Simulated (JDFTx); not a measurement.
# WO2 (P4_2/mnm) in JDFTx: reference runs

Reference runs on WO2: the cell as given.

All numbers are computed with JDFTx 1.7.0 (patched build); they aren't measurements. Logs are shortened: lines on timing, memory, paths and dates and some standing lists are left out, and cuts for length are marked. The log counts tension as positive stress, the text compression.

**1. The structure**

It takes space group P4_2/mnm (No. 136, tetragonal). The conventional cell has a = 4.860 Å, b = 4.860 Å, c = 2.770 Å, α = 90.00°, β = 90.00°, γ = 90.00°. W (site symmetry mmm) has 6 O at 1.95 to 2.06 Å as nearest neighbours. O (site symmetry m2m) is surrounded by 3 W at 1.95 to 2.06 Å.

**2. Single point, PBEsol**

File WO2.in:

```
lattice \
    9.1840689657     0.0000000000     0.0000000000 \
    0.0000000000     9.1840689657     0.0000000000 \
    0.0000000000     0.0000000000     5.2345413652
coords-type Lattice
ion W      0.5000000000     0.5000000000     0.5000000000 1
ion W      0.0000000000     0.0000000000     0.0000000000 1
ion O      0.8000000000     0.2000000000     0.5000000000 1
ion O      0.7000000000     0.7000000000     0.0000000000 1
ion O      0.2000000000     0.8000000000     0.5000000000 1
ion O      0.3000000000     0.3000000000     0.0000000000 1

ion-species pseudo/W.upf
ion-species pseudo/O.upf
elec-cutoff 42 336
elec-ex-corr gga-PBEsol
kpoint-folding 6 6 10
elec-smearing Fermi 0.0018374661
elec-n-bands 34
electronic-SCF nIterations 100 energyDiffThreshold 1e-09
electronic-minimize nIterations 30 energyDiffThreshold 1e-7
converge-empty-states yes
forces-output-coords Cartesian

dump-name run.$VAR
dump End Ecomponents EigStats BandEigs Kpoints Forces Stress
```

Potentials or basis: PseudoDojo-SR-PBEsol-0.4.1-standard with smoothed tails.

Command:

```console
$ jdftx -c 1 -i WO2.in -o WO2.out
```

Log:

```text
*************** JDFTx 1.7.0 (patched build) ***************

Input parsed successfully to the following command list (including defaults):
[... the input with its defaults ...]

---------- Setting up symmetries ----------

Found 16 point-group symmetries of the bravais lattice
Found 16 space-group symmetries with basis
Applied RMS atom displacement 1.04066e-16 bohrs to make symmetries exact.

---------- Initializing the Grid ----------
R =
[      9.18407            0            0  ]
[            0      9.18407            0  ]
[            0            0      5.23454  ]
unit cell volume = 441.519
G =
[    0.68414          0          0  ]
[          0    0.68414          0  ]
[          0          0    1.20033  ]
Minimum fftbox size, Smin = [  76  76  44  ]
Chosen fftbox size, S = [  80  80  48  ]

---------- Initializing tighter grid for wavefunction operations ----------
R =
[      9.18407            0            0  ]
[            0      9.18407            0  ]
[            0            0      5.23454  ]
unit cell volume = 441.519
G =
[    0.68414          0          0  ]
[          0    0.68414          0  ]
[          0          0    1.20033  ]
Minimum fftbox size, Smin = [  56  56  32  ]
Chosen fftbox size, S = [  56  56  32  ]

---------- Exchange Correlation functional ----------
Initalized PBEsol GGA exchange.
Initalized PBEsol GGA correlation.

---------- Setting up pseudopotentials ----------
Width of ionic core gaussian charges (only for fluid interactions / plotting) set to 0

Reading pseudopotential file 'pseudo/W.upf':
  'W' pseudopotential, 'PBESOL' functional
  Generated using ONCVPSP code by D. R. Hamann
  14 valence electrons, 4 orbitals, 8 projectors, 1001 radial grid points, with lMax = 3
    5S    l: 0   occupation:  2.0   eigenvalue: -2.907164
    5P    l: 1   occupation:  6.0   eigenvalue: -1.588366
    5D    l: 2   occupation:  4.0   eigenvalue: -0.165815
    6S    l: 0   occupation:  2.0   eigenvalue: -0.211168
  Core radius for overlap checks: 2.00 bohrs.

Reading pseudopotential file 'pseudo/O.upf':
  'O' pseudopotential, 'PBESOL' functional
  Generated using ONCVPSP code by D. R. Hamann
  6 valence electrons, 2 orbitals, 5 projectors, 936 radial grid points, with lMax = 2
    2S    l: 0   occupation:  2.0   eigenvalue: -0.874950
    2P    l: 1   occupation:  4.0   eigenvalue: -0.329796
  Core radius for overlap checks: 1.39 bohrs.

Initialized 2 species with 6 total atoms.

Folded 1 k-points by 6x6x10 to 360 k-points.

---------- Setting up k-points, bands, fillings ----------
Reduced to 60 k-points under symmetry.
Computing the number of bands and number of electrons
Calculating initial fillings.
nElectrons:  52.000000   nBands: 34   nStates: 60

----- Setting up reduced wavefunction bases (one per k-point) -----
average nbasis = 5740.047 , ideal nbasis = 5740.065

---------- Setting up ewald sum ----------
Optimum gaussian width for ewald sums = 2.253553 bohr.
Real space sum over 1053 unit cells with max indices [  4  4  6  ]
Reciprocal space sum over 3179 terms with max indices [  8  8  5  ]

---------- Allocating electronic variables ----------
Initializing wave functions:  linear combination of atomic orbitals
W pseudo-atom occupations:   s ( 2 2 )  p ( 6 )  d ( 4 )
O pseudo-atom occupations:   s ( 2 )  p ( 4 )
	FillingsUpdate:  mu: +0.611224863  nElectrons: 52.000000
LCAOMinimize: Iter:   0  F: -201.4570624628343580  |grad|_K:  5.096e-03  alpha:  1.000e+00
	FillingsUpdate:  mu: +0.568214336  nElectrons: 52.000000
LCAOMinimize: Iter:   1  F: -201.7864585185735677  |grad|_K:  3.011e-03  alpha:  1.791e-01  linmin: -2.696e-01  cgtest:  8.781e-01
LCAOMinimize: Encountered beta<0, resetting CG.
[... 15 lines of inner loops ...]
LCAOMinimize: Iter:   7  F: -201.9181135890390806  |grad|_K:  3.576e-07  alpha:  3.156e-01  linmin: -6.534e-05  cgtest: -1.321e-03
	FillingsUpdate:  mu: +0.571544919  nElectrons: 52.000000
LCAOMinimize: Iter:   8  F: -201.9181135933417011  |grad|_K:  2.815e-08  alpha:  8.224e-01  linmin:  6.654e-03  cgtest: -5.495e-02
LCAOMinimize: Converged (|Delta F|<1.000000e-06 for 2 iters).

-------- Electronic minimization -----------
Will mix electronic density at each iteration.
	FillingsUpdate:  mu: +0.571544919  nElectrons: 52.000000
	FillingsUpdate:  mu: +0.559450450  nElectrons: 52.000000
SCF: Cycle:  0   F: -202.147495158154811   dF: -2.294e-01   |Residual|: 2.454e-01   |deigs|: 1.216e-02
	FillingsUpdate:  mu: +0.558195546  nElectrons: 52.000000
SCF: Cycle:  1   F: -202.187365082325499   dF: -3.987e-02   |Residual|: 7.440e-02   |deigs|: 1.624e-02
	FillingsUpdate:  mu: +0.554213882  nElectrons: 52.000000
SCF: Cycle:  2   F: -202.190992933420489   dF: -3.628e-03   |Residual|: 3.809e-02   |deigs|: 6.498e-03
	FillingsUpdate:  mu: +0.552649602  nElectrons: 52.000000
SCF: Cycle:  3   F: -202.191338043599757   dF: -3.451e-04   |Residual|: 7.586e-03   |deigs|: 1.983e-03
	FillingsUpdate:  mu: +0.553385569  nElectrons: 52.000000
SCF: Cycle:  4   F: -202.191353589662981   dF: -1.555e-05   |Residual|: 2.280e-03   |deigs|: 9.557e-04
	FillingsUpdate:  mu: +0.553489871  nElectrons: 52.000000
SCF: Cycle:  5   F: -202.191356455153027   dF: -2.865e-06   |Residual|: 6.319e-04   |deigs|: 1.275e-04
	FillingsUpdate:  mu: +0.553554396  nElectrons: 52.000000
SCF: Cycle:  6   F: -202.191357395378247   dF: -9.402e-07   |Residual|: 2.491e-04   |deigs|: 5.824e-05
	FillingsUpdate:  mu: +0.553608529  nElectrons: 52.000000
SCF: Cycle:  7   F: -202.191357851265565   dF: -4.559e-07   |Residual|: 1.334e-04   |deigs|: 5.387e-05
	FillingsUpdate:  mu: +0.553593556  nElectrons: 52.000000
SCF: Cycle:  8   F: -202.191358072411191   dF: -2.211e-07   |Residual|: 3.858e-05   |deigs|: 2.016e-05
	FillingsUpdate:  mu: +0.553593448  nElectrons: 52.000000
SCF: Cycle:  9   F: -202.191358179375499   dF: -1.070e-07   |Residual|: 3.092e-05   |deigs|: 7.849e-06
	FillingsUpdate:  mu: +0.553593674  nElectrons: 52.000000
SCF: Cycle: 10   F: -202.191358231696682   dF: -5.232e-08   |Residual|: 2.116e-05   |deigs|: 7.253e-06
	FillingsUpdate:  mu: +0.553594929  nElectrons: 52.000000
SCF: Cycle: 11   F: -202.191358261357323   dF: -2.966e-08   |Residual|: 9.382e-06   |deigs|: 7.374e-06
	FillingsUpdate:  mu: +0.553594172  nElectrons: 52.000000
SCF: Cycle: 12   F: -202.191358276116659   dF: -1.476e-08   |Residual|: 7.669e-06   |deigs|: 7.337e-06
	FillingsUpdate:  mu: +0.553594008  nElectrons: 52.000000
SCF: Cycle: 13   F: -202.191358283727737   dF: -7.611e-09   |Residual|: 1.529e-05   |deigs|: 6.258e-06
	FillingsUpdate:  mu: +0.553594324  nElectrons: 52.000000
SCF: Cycle: 14   F: -202.191358287318138   dF: -3.590e-09   |Residual|: 1.356e-05   |deigs|: 5.520e-06
	FillingsUpdate:  mu: +0.553594415  nElectrons: 52.000000
SCF: Cycle: 15   F: -202.191358289061327   dF: -1.743e-09   |Residual|: 1.243e-05   |deigs|: 5.073e-06
	FillingsUpdate:  mu: +0.553594449  nElectrons: 52.000000
SCF: Cycle: 16   F: -202.191358289955474   dF: -8.941e-10   |Residual|: 1.167e-05   |deigs|: 4.813e-06
	FillingsUpdate:  mu: +0.553594494  nElectrons: 52.000000
SCF: Cycle: 17   F: -202.191358290332317   dF: -3.768e-10   |Residual|: 1.087e-05   |deigs|: 4.510e-06
SCF: Converged (|Delta E|<1.000000e-09 for 2 iters).

Setting wave functions to eigenvectors of Hamiltonian
Converging empty states (this may take a while):
EmptyStates: None of the convergence criteria satisfied.
|deigs|: 9.235e-05

# Stress tensor in Cartesian coordinates [Eh/a0^3]:
[ -0.000311517            0            0  ]
[            0 -0.000311517            0  ]
[            0            0 -0.000503066  ]

# Ionic positions in lattice coordinates:
ion W   0.500000000000000   0.500000000000000   0.500000000000000 1
ion W   0.000000000000000   0.000000000000000   0.000000000000000 1
ion O   0.800000000000000   0.200000000000000   0.500000000000000 1
ion O   0.700000000000000   0.700000000000000   0.000000000000000 1
ion O   0.200000000000000   0.800000000000000   0.500000000000000 1
ion O   0.300000000000000   0.300000000000000   0.000000000000000 1

# Forces in Cartesian coordinates:
force W   0.000000000000000   0.000000000000000   0.000000000000000 1
force W  -0.000000000000000  -0.000000000000000   0.000000000000000 1
force O  -0.048251234291234   0.048251234291234   0.000000000000000 1
force O   0.048251234291234   0.048251234291234  -0.000000000000000 1
force O   0.048251234291234  -0.048251234291234   0.000000000000000 1
force O  -0.048251234291234  -0.048251234291234  -0.000000000000000 1

# Energy components:
   Eewald =     -155.9134803026050236
       EH =       41.4618143598645901
     Eloc =     -153.8511307827656367
      Enl =       14.8725489172560064
      Exc =      -49.4932459759352739
 Exc_core =       15.4830475216346031
       KE =       85.2498277391784569
-------------------------------------
     Etot =     -202.1906185233722795
       TS =        0.0007397669600459
-------------------------------------
        F =     -202.1913582903323174

IonicMinimize: Iter:   0  F: -202.191358290332317  |grad|_K:  3.217e-02
IonicMinimize: None of the convergence criteria satisfied after 0 iterations.

#--- Lowdin population analysis ---
# oxidation-state W +1.301 +1.301
# oxidation-state O -0.596 -0.596 -0.596 -0.596

Dumping 'run.eigStats' ...
	eMin: -2.227802 at state 0 ( [ +0.000000 +0.000000 +0.000000 ] spin 0 )
	HOMO: +0.553056 at state 7 ( [ +0.000000 +0.166667 +0.100000 ] spin 0 )
	mu  : +0.553595
	LUMO: +0.553849 at state 45 ( [ +0.333333 +0.333333 +0.300000 ] spin 0 )
	eMax: +0.849574 at state 23 ( [ +0.000000 +0.500000 +0.500000 ] spin 0 )
	HOMO-LUMO gap: +0.000793
	Optical gap  : +0.006900 at state 46 ( [ +0.333333 +0.333333 +0.400000 ] spin 0 )
WARNING: the last solve of the electrons (or of bands or displaced states from it) ended unconverged.
Done!
```

It took 14 min on 1 thread of Intel Xeon Platinum 8488C (Sapphire Rapids), shared host; peak memory 0.87 GiB.

Results:

* Free energy: -5501.9071 eV
* Pressure: 11.0 GPa
* Largest force: 3.509 eV/Å
* Band gap on the k mesh: none (metal or under the smearing width)
* Loewdin charges: W +1.30; O -0.60 e

Forces in eV/Å, atoms in the order of the input:
```
W    0.000  0.000  0.000
W    0.000  0.000  0.000
O   -2.481  2.481  0.000
O    2.481  2.481  0.000
O    2.481 -2.481  0.000
O   -2.481 -2.481  0.000
```

Stress tensor (GPa, compression positive):
```
 9.17  0.00  0.00
 0.00  9.17  0.00
 0.00  0.00 14.80
```

Caveat: the empty levels aren't tightly converged; forces of over 1 eV/Å show positions far from the minimum, so gaps and moduli don't describe the material at rest. Spin-orbit coupling is left out, which matters for the levels of W.
